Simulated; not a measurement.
Crystal: ZrO2.

```
CELL_PARAMETERS angstrom
5.26000 0.00000 0.00000
0.00000 5.06800 0.00000
0.00000 0.00000 5.07700
ATOMIC_POSITIONS crystal
Zr 0.53000 0.73300 0.25000
Zr 0.47000 0.26700 0.75000
Zr 0.03000 0.26700 0.25000
Zr 0.97000 0.73300 0.75000
O 0.72900 0.46300 0.50000
O 0.27100 0.53700 0.00000
O 0.22900 0.53700 0.50000
O 0.77100 0.46300 0.00000
O 0.86100 0.93200 0.39400
O 0.13900 0.06800 0.89400
O 0.36100 0.06800 0.39400
O 0.63900 0.93200 0.89400
```

Measurements of this composition are mostly on another form, of space group No. 14.

Base run:

* Program: an electronic-structure code
* Functional: r2SCAN
* Potentials or basis: all-electron LAPW, scalar-relativistic
* Cutoff: 334 eV (chosen from the basis error)
* Basis error allowed: 0.002 eV/atom
* k mesh: 5 × 5 × 5
* Occupations: fermi-dirac, width 0.05 eV
* Spin: no spin polarisation

Its results: band gap on the k mesh 4.39 eV, indirect (least direct gap 4.59 eV); pressure 2.4 GPa; largest force 0.229 eV/Å.

After a change of settings the same cell gave: band gap on the k mesh 3.89 eV, indirect (least direct gap 4.07 eV); pressure 6.2 GPa; largest force 0.238 eV/Å. Which change was it?
A. functional from r2SCAN to LDA
B. functional from r2SCAN to PBE
C. functional from r2SCAN to PBEsol

B.

r2SCAN gives the wider gap, since meta-GGAs in the generalised Kohn-Sham scheme recover part of the derivative discontinuity.

Wall times with 12 atoms in the input: LDA band structure, 67 s; PBE band structure, 70 s; PBEsol band structure, 71 s; r2SCAN band structure, 74 s. They ran on 8 threads of Intel Xeon at 2.7 GHz. The times give a sense of scale, and aren't a controlled comparison. The hosts were shared, and the program was a development build.
